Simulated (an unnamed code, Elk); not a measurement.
Band gaps in eV at fixed geometries, by all-electron LAPW in the unnamed code (scalar-relativistic unless marked SOC) and, for TB-mBJ, by APW+lo in Elk 11.2.3 with local patches. Gaps are the smallest found on the k mesh and a high-symmetry path, without spin polarisation; semilocal functionals give too small gaps, and those under 0.4 eV may close off the mesh.

Columns without SOC leave out spin–orbit coupling, which matters for heavy atoms.

Geometries are held fixed; prototypes and MP cells needn't be known phases:

BaS: Fm-3m, a = 6.39 Å, b = 6.39 Å, c = 6.39 Å, α = 90.00°, β = 90.00°, γ = 90.00°; Ba 4a (0.000 0.000 0.000), S 4b (0.500 0.000 0.000); COD 9008600, reported; 8×8×8 mesh, smearing 0.02 eV
LiH: Fm-3m, a = 4.07 Å, b = 4.07 Å, c = 4.07 Å, α = 90.00°, β = 90.00°, γ = 90.00°; Li 4a (0.000 0.000 0.000), H 4b (0.500 0.000 0.000); COD 1010896, reported, may be off; 11×11×11 mesh, smearing 0.03 eV
RbH: Fm-3m, a = 6.04 Å, b = 6.04 Å, c = 6.04 Å, α = 90.00°, β = 90.00°, γ = 90.00°; Rb 4a (0.000 0.000 0.000), H 4b (0.500 0.000 0.000); COD 9008709, reported; 9×9×9 mesh, smearing 0.01 eV
MgO: Fm-3m, a = 4.27 Å, b = 4.27 Å, c = 4.27 Å, α = 90.00°, β = 90.00°, γ = 90.00°; Mg 4a (0.000 0.000 0.000), O 4b (0.500 0.000 0.000); COD 9006462, measured, may be off; 10×10×10 mesh, smearing 0.01 eV
MgS: Fm-3m, a = 5.20 Å, b = 5.20 Å, c = 5.20 Å, α = 90.00°, β = 90.00°, γ = 90.00°; Mg 4a (0.000 0.000 0.000), S 4b (0.500 0.000 0.000); COD 9008672, reported; 10×10×10 mesh, smearing 0.03 eV

```csv
compound,PBE,LDA,PBEsol,r²SCAN,PBE + SOC,TB-mBJ (Elk)
BaS (Fm-3m),2.21,2.01,?,2.55,?,–
LiH (Fm-3m),?,–,–,–,–,5.03
RbH (Fm-3m),2.92,2.53,2.73,?,2.92,5.41
MgO (Fm-3m),4.35,4.27,4.25,5.22,–,–
MgS (Fm-3m),2.79,–,–,–,–,4.00
```

Problem. Fill in "PBE" for the row "LiH (Fm-3m)".

Solution. 3.01.

Problem. Give the missing entry: row "RbH (Fm-3m)", column "r²SCAN".

Solution. 3.33.

Problem. What belongs in the row "BaS (Fm-3m)", column "PBEsol"?

Solution. 2.08.

Problem. What belongs in the row "BaS (Fm-3m)", column "PBE + SOC"?

Solution. 2.16.

Wall-clock times with 2 atoms in the input: unnamed code (16 runs), 3.1 to 49 s each. They ran on one thread of various Arm Neoverse and Intel Xeon processors (where recorded). Each time covers all that its run computed. Some hosts were shared with other jobs. The unnamed code was a development build.
